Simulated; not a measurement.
VFe under pressure

These are results of DFT PBE, scalar-relativistic, plane waves, PAW, not measurements. Settings: 420 eV cutoff, 14×14×14 k-mesh, Gaussian smearing of 0.10 eV, collinear spin.

Reference structure (relaxed):

```
V Fe
1.0
     2.88053    0.00000    0.00000
     0.00000    2.88053    0.00000
     0.00000    0.00000    2.88053
V Fe
1 1
Direct
  0.50000 0.50000 0.50000
  0.00000 0.00000 0.00000
```

Cell and atoms are relaxed at each pressure within the symmetry of the start, at zero temperature, so transitions that lower the symmetry aren't seen. The k-mesh given is that at zero pressure and may differ at others. a, b and c are the lengths of the cell vectors above.

```
P (GPa) V (Å³/atom) V/V0  a (Å) b (Å) c (Å)
     -1        12.01  1.005  2.885  2.885  2.885
      0        11.95  1.000  2.881  2.881  2.881
      1        11.89  0.995  2.876  2.876  2.876
      4        11.72  0.981  2.862  2.862  2.862
     12        11.34  0.949  2.830  2.830  2.830
     25        10.84  0.907  2.788  2.788  2.788
     50        10.12  0.847  2.726  2.726  2.726
     90         9.33  0.780  2.652  2.652  2.652
```

Task: What bulk modulus and pressure derivative fit these points?

Result: A third-order Birch–Murnaghan fit gives B0 = 204 GPa and B0' = 4.6.

Timing: 8 of the runs behind this (inputs of 2 atoms) took 22 to 55 s of wall time each (median 40 s), on one thread (processor not recorded). Among them: PBE cell relaxation, 39 s. Launch command: `dft run input.yaml --threads 1 --pin off --max-ram 1331MiB --backend cpu --events-out ev --progress --plain --runs-dir out`. The program was a development build.
